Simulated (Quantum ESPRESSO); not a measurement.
# TaC (Fm-3m) in Quantum ESPRESSO: settings compared, part 2 of 2

Quantum ESPRESSO 7.5.

## 5. Band structure, optB88-vdW

Contents of pw.in:

```
&CONTROL
  calculation = 'scf'
  prefix = 'pwscf'
  outdir = './tmp'
  pseudo_dir = './pseudo'
  tprnfor = .true.
  tstress = .true.
  disk_io = 'low'
/
&SYSTEM
  ibrav = 0
  nat = 2
  ntyp = 2
  ecutwfc = 88
  nbnd = 23
  input_dft = 'vdw-df-obk8'
  occupations = 'smearing'
  smearing = 'fd'
  degauss = 0.00367493
/
&ELECTRONS
  conv_thr = 4d-10
  electron_maxstep = 120
  mixing_beta = 0.5
/
ATOMIC_SPECIES
Ta   180.9479 Ta_ONCV_PBE-1.2.upf
C     12.0110 C_ONCV_PBE-1.2.upf
CELL_PARAMETERS angstrom
   0.0000000000    2.2230000000    2.2230000000
   2.2230000000    0.0000000000    2.2230000000
   2.2230000000    2.2230000000    0.0000000000
ATOMIC_POSITIONS angstrom
Ta     0.0000000000    0.0000000000    0.0000000000
C      2.2230000000    2.2230000000    2.2230000000
K_POINTS automatic
10 10 10 0 0 0
```

Contents of bands.in:

```
&CONTROL
  calculation = 'bands'
  prefix = 'pwscf'
  outdir = './tmp'
  pseudo_dir = './pseudo'
  disk_io = 'low'
  verbosity = 'high'
/
&SYSTEM
  ibrav = 0
  nat = 2
  ntyp = 2
  ecutwfc = 88
  nbnd = 23
  input_dft = 'vdw-df-obk8'
  occupations = 'smearing'
  smearing = 'fd'
  degauss = 0.00367493
/
&ELECTRONS
  conv_thr = 1d-08
  electron_maxstep = 120
  mixing_beta = 0.5
  diago_full_acc = .true.
  startingwfc = 'random'
/
ATOMIC_SPECIES
Ta   180.9479 Ta_ONCV_PBE-1.2.upf
C     12.0110 C_ONCV_PBE-1.2.upf
CELL_PARAMETERS angstrom
   0.0000000000    2.2230000000    2.2230000000
   2.2230000000    0.0000000000    2.2230000000
   2.2230000000    2.2230000000    0.0000000000
ATOMIC_POSITIONS angstrom
Ta     0.0000000000    0.0000000000    0.0000000000
C      2.2230000000    2.2230000000    2.2230000000
K_POINTS crystal
60
 0.0000000000  0.0000000000  0.0000000000 1
 0.0625000000  0.0000000000  0.0625000000 1
 0.1250000000  0.0000000000  0.1250000000 1
 0.1875000000  0.0000000000  0.1875000000 1
 0.2500000000  0.0000000000  0.2500000000 1
 0.3125000000  0.0000000000  0.3125000000 1
 0.3750000000  0.0000000000  0.3750000000 1
 0.4375000000  0.0000000000  0.4375000000 1
 0.5000000000  0.0000000000  0.5000000000 1
 0.5000000000  0.0625000000  0.5625000000 1
 0.5000000000  0.1250000000  0.6250000000 1
 0.5000000000  0.1875000000  0.6875000000 1
 0.5000000000  0.2500000000  0.7500000000 1
 0.4375000000  0.3125000000  0.7500000000 1
 0.3750000000  0.3750000000  0.7500000000 1
 0.3375000000  0.3375000000  0.6750000000 1
 0.3000000000  0.3000000000  0.6000000000 1
 0.2625000000  0.2625000000  0.5250000000 1
 0.2250000000  0.2250000000  0.4500000000 1
 0.1875000000  0.1875000000  0.3750000000 1
 0.1500000000  0.1500000000  0.3000000000 1
 0.1125000000  0.1125000000  0.2250000000 1
 0.0750000000  0.0750000000  0.1500000000 1
 0.0375000000  0.0375000000  0.0750000000 1
 0.0000000000  0.0000000000  0.0000000000 1
 0.0625000000  0.0625000000  0.0625000000 1
 0.1250000000  0.1250000000  0.1250000000 1
 0.1875000000  0.1875000000  0.1875000000 1
 0.2500000000  0.2500000000  0.2500000000 1
 0.3125000000  0.3125000000  0.3125000000 1
 0.3750000000  0.3750000000  0.3750000000 1
 0.4375000000  0.4375000000  0.4375000000 1
 0.5000000000  0.5000000000  0.5000000000 1
 0.5250000000  0.4500000000  0.5250000000 1
 0.5500000000  0.4000000000  0.5500000000 1
 0.5750000000  0.3500000000  0.5750000000 1
 0.6000000000  0.3000000000  0.6000000000 1
 0.6250000000  0.2500000000  0.6250000000 1
 0.5833333333  0.2500000000  0.6666666667 1
 0.5416666667  0.2500000000  0.7083333333 1
 0.5000000000  0.2500000000  0.7500000000 1
 0.5000000000  0.2857142857  0.7142857143 1
 0.5000000000  0.3214285714  0.6785714286 1
 0.5000000000  0.3571428571  0.6428571429 1
 0.5000000000  0.3928571429  0.6071428571 1
 0.5000000000  0.4285714286  0.5714285714 1
 0.5000000000  0.4642857143  0.5357142857 1
 0.5000000000  0.5000000000  0.5000000000 1
 0.4821428571  0.4821428571  0.5357142857 1
 0.4642857143  0.4642857143  0.5714285714 1
 0.4464285714  0.4464285714  0.6071428571 1
 0.4285714286  0.4285714286  0.6428571429 1
 0.4107142857  0.4107142857  0.6785714286 1
 0.3928571429  0.3928571429  0.7142857143 1
 0.3750000000  0.3750000000  0.7500000000 1
 0.6250000000  0.2500000000  0.6250000000 1
 0.5937500000  0.1875000000  0.5937500000 1
 0.5625000000  0.1250000000  0.5625000000 1
 0.5312500000  0.0625000000  0.5312500000 1
 0.5000000000  0.0000000000  0.5000000000 1
```

Potentials or basis: SG15 PBE 1.2.

On the command line:

```
OMP_NUM_THREADS=1 pw.x -in pw.in > pw.out
OMP_NUM_THREADS=1 pw.x -in bands.in > bands.out
```

pw.out:

```text
This program is part of the open-source Quantum ESPRESSO suite
     for quantum simulation of materials; please cite
         "P. Giannozzi et al., J. Phys.:Condens. Matter 21 395502 (2009);
         "P. Giannozzi et al., J. Phys.:Condens. Matter 29 465901 (2017);
         "P. Giannozzi et al., J. Chem. Phys. 152 154105 (2020);
     in publications or presentations arising from this work. More details at

     IMPORTANT: XC functional enforced from input :
     Exchange-correlation= VDW-DF-OBK8
                           (   1   4  23   0   1   0   0)
     Any further DFT definition will be discarded
     Please, verify this is what you really want

     Message from routine setup:
     using ibrav=0 with symmetry is DISCOURAGED, use correct ibrav instead

     G-vector sticks info
     --------------------
     sticks:   dense  smooth     PW     G-vecs:    dense   smooth      PW
     Sum         847     847    253                16529    16529    2733

     Using Slab Decomposition

     bravais-lattice index     =            0
     lattice parameter (alat)  =       5.9409  a.u.
     unit-cell volume          =     148.2672 (a.u.)^3
     number of atoms/cell      =            2
     number of atomic types    =            2
     number of electrons       =        31.00
     number of Kohn-Sham states=           23
     kinetic-energy cutoff     =      88.0000  Ry
     charge density cutoff     =     352.0000  Ry
     scf convergence threshold =      4.0E-10
[... 150 lines left out ...]

     total energy              =    -508.32054139 Ry
     estimated scf accuracy    <       0.73906286 Ry
[... 57 lines left out ...]
     iteration # 10     ecut=    88.00 Ry     beta= 0.50
     Davidson diagonalization with overlap
     ethr =  1.29E-10,  avg # of iterations =  1.3

     End of self-consistent calculation

          k = 0.0000 0.0000 0.0000 (  2085 PWs)   bands (ev):

   -39.5331  -5.9633  -5.9633  -5.9633   8.5022   8.5344   8.5344   8.5344
     8.5722   8.5722   8.5722  14.3385  27.7123  27.7123  27.7123  28.5810
    28.5810  28.5810  29.7543  29.7543  35.7769  39.2179  53.2004

          k = 0.0707 0.0707-0.0707 (  2073 PWs)   bands (ev):
[... 175 lines left out ...]
   -39.4688  -6.6094  -6.2177  -6.2177   8.5346   8.5365   8.5428   8.5428
     8.5615   8.5615   8.5620  16.3657  24.5607  24.5769  27.3434  27.3434
    31.7062  33.0913  33.0913  36.0694  37.2634  41.1430  47.2238

          k = 0.2828 0.1414 0.0000 (  2059 PWs)   bands (ev):

   -39.5069  -6.2868  -6.0812  -6.0131   8.5154   8.5346   8.5457   8.5509
     8.5523   8.5606   8.5669  15.9402  23.5871  25.3493  25.4816  28.0303
    30.6167  31.2700  32.2929  35.3413  38.7597  42.6533  44.5417

          k = 0.3536 0.2121-0.0707 (  2057 PWs)   bands (ev):
[... 85 lines left out ...]
   -39.4688  -6.4763  -6.3553  -6.2271   8.5365   8.5379   8.5406   8.5417
     8.5574   8.5615   8.5617  17.1689  24.0797  24.1524  24.2299  29.7427
    31.5388  33.1020  33.9593  35.5808  40.8904  41.9008  43.5463

     the Fermi energy is    29.0008 ev

!    total energy              =    -508.61156374 Ry
     estimated scf accuracy    <          2.0E-10 Ry
     smearing contrib. (-TS)   =      -0.00016492 Ry
     internal energy E=F+TS    =    -508.61139882 Ry

     The total energy is F=E-TS. E is the sum of the following terms:
     one-electron contribution =    -132.27531467 Ry
     hartree contribution      =     102.90863380 Ry
     xc contribution           =     -44.67851875 Ry
     ewald contribution        =    -434.56619919 Ry

     convergence has been achieved in  10 iterations

     Forces acting on atoms (cartesian axes, Ry/au):

     atom    1 type  1   force =     0.00000000   -0.00000000    0.00000000
     atom    2 type  2   force =     0.00000000    0.00000000    0.00000000

     Total force =     0.000000     Total SCF correction =     0.000000

     Computing stress (Cartesian axis) and pressure

          total   stress  (Ry/bohr**3)                   (kbar)     P=       19.12
   0.00013001  -0.00000000   0.00000000           19.12       -0.00        0.00
  -0.00000000   0.00013001   0.00000000           -0.00       19.12        0.00
   0.00000000   0.00000000   0.00013001            0.00        0.00       19.12

=------------------------------------------------------------------------------=
   JOB DONE.
=------------------------------------------------------------------------------=
```

Results:

| Item | Value |
| --- | --- |
| Free energy | -6920.0129 eV |
| Pressure | 1.9 GPa |
| Band gap on the k mesh | none (metal or under the smearing width) |

Levels at the corners of the path, in eV from the Fermi level:
```
point  band 12  band 13  band 14  band 15  band 16  band 17  band 18  band 19
    Γ   -14.66    -1.29    -1.29    -1.29    -0.42    -0.42    -0.42     0.75
    X   -12.64    -4.44    -4.42    -1.66    -1.66     2.71     4.09     4.09
    W   -11.72    -5.20    -4.84    -4.84     1.67     1.67     4.10     5.12
    K   -11.84    -5.76    -4.73    -3.75    -0.52     3.16     4.01     6.39
    Γ   -14.66    -1.29    -1.29    -1.29    -0.42    -0.42    -0.42     0.75
    L   -10.23    -8.59    -5.42    -5.42     2.73     2.73     3.74     5.67
    U   -11.84    -5.76    -4.73    -3.75    -0.52     3.16     4.01     6.39
    W   -11.72    -5.20    -4.84    -4.84     1.67     1.67     4.10     5.12
    L   -10.23    -8.59    -5.42    -5.42     2.73     2.73     3.74     5.67
    K   -11.84    -5.76    -4.73    -3.75    -0.52     3.16     4.01     6.39
    U   -11.84    -5.76    -4.73    -3.75    -0.52     3.16     4.01     6.39
    X   -12.64    -4.44    -4.42    -1.66    -1.66     2.71     4.09     4.09
```

Caveat: the potentials were made for another functional, which shifts forces and pressure; spin-orbit coupling is left out, which moves the levels of the heavy elements.

## 6. Band structure, rSCAN

Changes to pw.in since step 5:

```diff
@@ -15,3 +15,3 @@
   nbnd = 23
-  input_dft = 'vdw-df-obk8'
+  input_dft = 'rscan'
   occupations = 'smearing'
@@ -19,5 +19,6 @@
   degauss = 0.00367493
+  nosym = .true.
 /
 &ELECTRONS
-  conv_thr = 4d-10
+  conv_thr = 1d-08
   electron_maxstep = 120
@@ -36,2 +37,2 @@
 K_POINTS automatic
-10 10 10 0 0 0
+8 8 8 0 0 0
```

Contents of pp_density.in:

```
&INPUTPP
  prefix = 'pwscf'
  outdir = './tmp'
  filplot = 'density.dat'
  plot_num = 0
/
&PLOT
  nfile = 1
  filepp(1) = 'density.dat'
  iflag = 3
  output_format = 6
  fileout = 'density.cube'
/
```

Contents of pp_potential.in:

```
&INPUTPP
  prefix = 'pwscf'
  outdir = './tmp'
  filplot = 'potential.dat'
  plot_num = 11
/
&PLOT
  nfile = 1
  filepp(1) = 'potential.dat'
  iflag = 3
  output_format = 6
  fileout = 'potential.cube'
/
```

Contents of pp_elf.in:

```
&INPUTPP
  prefix = 'pwscf'
  outdir = './tmp'
  filplot = 'elf.dat'
  plot_num = 8
/
&PLOT
  nfile = 1
  filepp(1) = 'elf.dat'
  iflag = 3
  output_format = 6
  fileout = 'elf.cube'
/
```

Changes to bands.in since step 5:

```diff
@@ -14,3 +14,3 @@
   nbnd = 23
-  input_dft = 'vdw-df-obk8'
+  input_dft = 'rscan'
   occupations = 'smearing'
@@ -18,2 +18,3 @@
   degauss = 0.00367493
+  nosym = .true.
 /
```

Potentials or basis: SG15 PBE 1.2.

On the command line:

```
OMP_NUM_THREADS=1 pw.x -in pw.in > pw.out
OMP_NUM_THREADS=1 pp.x -in pp_density.in > pp_density.out
OMP_NUM_THREADS=1 pp.x -in pp_potential.in > pp_potential.out
OMP_NUM_THREADS=1 pp.x -in pp_elf.in > pp_elf.out
OMP_NUM_THREADS=1 pw.x -in bands.in > bands.out
```

Hardware: 1 thread of AMD EPYC 7B13 (Zen 3), shared host.

It converged, with:

| Item | Value |
| --- | --- |
| Free energy | -6899.0262 eV |
| Pressure | -8.0 GPa |
| Band gap on the k mesh | none (metal or under the smearing width) |

Levels at the corners of the path, in eV from the Fermi level:
```
point  band 12  band 13  band 14  band 15  band 16  band 17  band 18  band 19  band 20  band 21
    Γ   -15.76    -1.62    -1.62    -1.62    -0.60    -0.60    -0.60     0.36     0.36     6.91
    X   -13.73    -5.06    -4.83    -2.01    -2.01     2.28     3.71     3.71     7.01     8.45
    W   -12.84    -5.63    -5.40    -5.40     1.46     1.46     3.73     5.03     6.04    13.28
    K   -12.94    -6.27    -5.33    -4.21    -0.75     2.82     3.76     6.11     6.22    11.09
    Γ   -15.76    -1.62    -1.62    -1.62    -0.60    -0.60    -0.60     0.36     0.36     6.91
    L   -11.39    -9.14    -5.92    -5.92     2.41     2.41     3.60     5.65     9.93     9.93
    U   -12.94    -6.27    -5.33    -4.21    -0.75     2.82     3.76     6.11     6.22    11.09
    W   -12.84    -5.63    -5.40    -5.40     1.46     1.46     3.73     5.03     6.04    13.28
    L   -11.39    -9.14    -5.92    -5.92     2.41     2.41     3.60     5.65     9.93     9.93
    K   -12.94    -6.27    -5.33    -4.21    -0.75     2.82     3.76     6.11     6.22    11.09
    U   -12.94    -6.27    -5.33    -4.21    -0.75     2.82     3.76     6.11     6.22    11.09
    X   -13.73    -5.06    -4.83    -2.01    -2.01     2.28     3.71     3.71     7.01     8.45
```

Caveat: the potentials were made for another functional, which shifts forces and pressure; spin-orbit coupling is left out, which moves the levels of the heavy elements.

## 7. Overview

| level | k mesh | symmetry | SCF threshold | gap on the mesh (eV) | pressure (GPa) |
| --- | --- | --- | --- | --- | --- |
| r2SCAN | 8 × 8 × 8 | off | 1e-08 Ry | none | -6.5 |
| SCAN | 8 × 8 × 8 | off | 1e-08 Ry | none | -8.5 |
| HLE16 | 10 × 10 × 10 | - | 4e-10 Ry | none | -48.7 |
| optB88-vdW | 10 × 10 × 10 | - | 4e-10 Ry | none | 1.9 |
| rSCAN | 8 × 8 × 8 | off | 1e-08 Ry | none | -8.0 |

Alike in all rows: task band structure; potentials or basis SG15 PBE 1.2; no spin polarisation; cell as given; cutoff (eV) 1197; smearing fermi-dirac 0.05 eV.

Every run on the cell as given and a fine mesh finds a metal. The pressure there spans -48.7 GPa (HLE16) to 1.9 GPa (optB88-vdW); a positive pressure means that this level wants a larger cell, a negative one a smaller.

Caveats: the potentials were made for another functional, which shifts forces and pressure; spin-orbit coupling is left out, which moves the levels of the heavy elements; the cell as given lies far from equilibrium (some runs); the potentials were made for a functional far from this one (some runs).

Absolute energies hang on the potentials; compare differences alone.
